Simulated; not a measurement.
# MnS from a semilocal functional to hybrids

```xyz
2
Lattice="0.0000 2.6122 2.6122 2.6122 0.0000 2.6122 2.6122 2.6122 0.0000" Properties=species:S:1:pos:R:3 pbc="T T T"
Mn    0.0000    0.0000    0.0000
S     2.6122    2.6122    2.6122
```

All runs: unnamed code, plane waves and PAW, scalar-relativistic (no spin–orbit coupling), 6×6×6 k-mesh, Gaussian smearing of 0.05 eV. Semilocal reference PBE, ferromagnetic start: gap zero (metallic on this mesh), pressure -4.0 GPa, largest spin moment 4.20 μB. The hybrids carry no U.

Problem. What gap and pressure does r2SCAN0-type hybrid with an exact-exchange fraction of 0.15, ferromagnetic start give at this geometry?

Solution. Gap 1.35 eV, pressure 0.8 GPa.

Problem. And the other functionals?

Solution. 
```csv
functional,gap,pressure (GPa),largest spin moment in an atom's sphere (μB),cutoff (eV),core-seconds
"HSE06-type hybrid with a screening parameter of 0.6 Å⁻¹, ferromagnetic start",0.29 eV,1.3,4.50,420,67
"wPBEh, ferromagnetic start",1.00 eV,1.6,4.52,420,69
"r2SCAN0-type hybrid with an exact-exchange fraction of 0.15, ferromagnetic start",1.35 eV,0.8,4.53,500,85
"PBE0, ferromagnetic start",1.71 eV,1.0,4.52,420,75
"HSE06-type hybrid with an exact-exchange fraction of 0.35, ferromagnetic start",1.74 eV,1.2,4.56,420,69
```

wPBEh has the same quarter of exact exchange as PBE0 but screens its long-range part, and its gap is 0.71 eV narrower. On shared hosts the hybrid runs at the reference's cutoff took roughly 29 to 32 times the core time of the semilocal one on the same mesh, with some more bands. In HSE06-type hybrid with a screening parameter of 0.6 Å⁻¹ the gap lies between opposite spins; within one spin it is 1.20 eV or more. Of 6 runs of this kind 1 is left out: 1 is in doubt (a state that may not be the lowest, a dispersion term untested past Rn, a pressure over 10 GPa or a known fault).

Caveats: core times come from shared hosts and scatter; gaps are read on a coarse mesh; not tested for a lower state; only parallel moments were run, and the real order may differ, which changes gaps; stress loosely converged.

Manganese sulfide is a well-known antiferromagnetic insulator, so the metallic PBE result is wrong in kind. The likely cause is too small a splitting between filled and empty Mn 3d states, with the parallel alignment broadening the bands further. Exact exchange widens that splitting and opens a gap in every hybrid. The moments, 4.50 to 4.56 μB, fit high-spin d⁵ Mn²⁺ with some spin shared with sulfur. They barely change while the gap runs from 0.29 to 1.74 eV, so a sound local moment is no guide to the gap.

The range of the exchange matters as well as its fraction: PBE0 nearly matches the screened hybrid with a fraction of 0.35. The r2SCAN0-type hybrid breaks any ordering by fraction alone, probably because its semilocal part already localises the d electrons more. The change from negative pressure in PBE to positive in the hybrids suggests that weaker Mn–S covalency favours a larger cell. With the strongest screening, the smallest gap is spin-forbidden and would not mark the main optical onset.

Hardware used for the timed runs behind this: 4 threads of Arm Neoverse V1. The machines were shared, and the program was a development build.
